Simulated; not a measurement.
# One structure type (R-3m), one member withheld

Method: DFT, PBE, all-electron LAPW, scalar-relativistic.

All cells have space group R-3m and are held fixed (conventional cell and sites). Prototypes and MP cells are computed structures that needn't be known or stable phases of these compounds. Gaps are the smallest over the k mesh and a high-symmetry path; Bader charges come from PAW runs of the same cells. Open d or f shells run without spin or U come out metallic where the real compound may not be. Semilocal functionals give too small gaps and can close them; gaps under 0.4 eV may also close off the mesh. Rows with a moment start ferromagnetic; other orders may lie lower, and can open a gap.

No spin–orbit coupling, which matters for the heavy atoms here.

Where the f shell is localised, expect the real compound to differ from this run without U.

RbYS2: a = 4.04 Å, b = 4.04 Å, c = 22.83 Å, α = 90.00°, β = 90.00°, γ = 120.00°; Rb 3a (0.000 0.000 0.000), Y 3b (0.333 0.667 0.167), S 6c (0.000 0.000 0.231); 8×8×8 mesh, smearing 0.01 eV, COD 2105804, measured
KYbS2: a = 3.96 Å, b = 3.96 Å, c = 21.81 Å, α = 90.00°, β = 90.00°, γ = 120.00°; K 3a (0.000 0.000 0.000), Yb 3b (0.333 0.667 0.167), S 6c (0.000 0.000 0.233); 12×12×12 mesh, smearing 0.08 eV, COD 2020016, measured
RbLuS2: a = 3.99 Å, b = 3.99 Å, c = 22.84 Å, α = 90.00°, β = 90.00°, γ = 120.00°; Rb 3a (0.000 0.000 0.000), Lu 3b (0.667 0.333 0.833), S 6c (0.333 0.667 0.897); 9×9×9 mesh, smearing 0.03 eV, COD 4030790, measured
NaYbS2: a = 3.91 Å, b = 3.91 Å, c = 20.00 Å, α = 90.00°, β = 90.00°, γ = 120.00°; Na 3b (0.667 0.333 0.833), Yb 3a (0.000 0.000 0.000), S 6c (0.333 0.667 0.927); 12×12×12 mesh, smearing 0.05 eV, COD 1537918, reported
RbGdS2: a = 4.11 Å, b = 4.11 Å, c = 22.90 Å, α = 90.00°, β = 90.00°, γ = 120.00°; Rb 3a (0.000 0.000 0.000), Gd 3b (0.667 0.333 0.833), S 6c (0.333 0.667 0.899); 9×9×9 mesh, smearing 0.03 eV, COD 4030796, measured
KLuS2: a = 3.95 Å, b = 3.95 Å, c = 21.87 Å, α = 90.00°, β = 90.00°, γ = 120.00°; K 3a (0.000 0.000 0.000), Lu 3b (0.333 0.667 0.167), S 6c (0.000 0.000 0.234); 7×7×7 mesh, smearing 0.01 eV, COD 2105802, measured

```json
{"compound": "RbYS2", "P (GPa)": "1.3", "gap (eV)": "2.31", "cell moment (μB)": "unpolarised run", "Bader charges (e)": "Rb +0.78, Y +1.96, S -1.37"}
{"compound": "KYbS2", "P (GPa)": "2.3", "gap (eV)": "none", "cell moment (μB)": "unpolarised run", "Bader charges (e)": "K +0.78, Yb +1.70, S -1.24"}
{"compound": "RbLuS2", "P (GPa)": "0.4", "gap (eV)": "2.30", "cell moment (μB)": "unpolarised run", "Bader charges (e)": "Rb +0.78, Lu +1.93, S -1.35"}
{"compound": "RbGdS2", "P (GPa)": "0.5", "gap (eV)": "1.73", "cell moment (μB)": "7.0", "Bader charges (e)": "Rb +0.78, Gd +1.85, S -1.31"}
{"compound": "KLuS2", "P (GPa)": "0.9", "gap (eV)": "2.29", "cell moment (μB)": "unpolarised run", "Bader charges (e)": "K +0.79, Lu +1.92, S -1.35"}
```

Problem. Predict the row of NaYbS2 (no spin polarisation).

Solution. P (GPa): 1.8, gap (eV): none, Bader charges (e): Na +0.85, Yb +1.69, S -1.27.

Run times: 12 timed runs behind this (inputs of 4 atoms) took 29 s to 3.6 min of wall time each (median 56 s), on one thread (processor not recorded). The program was a development build.
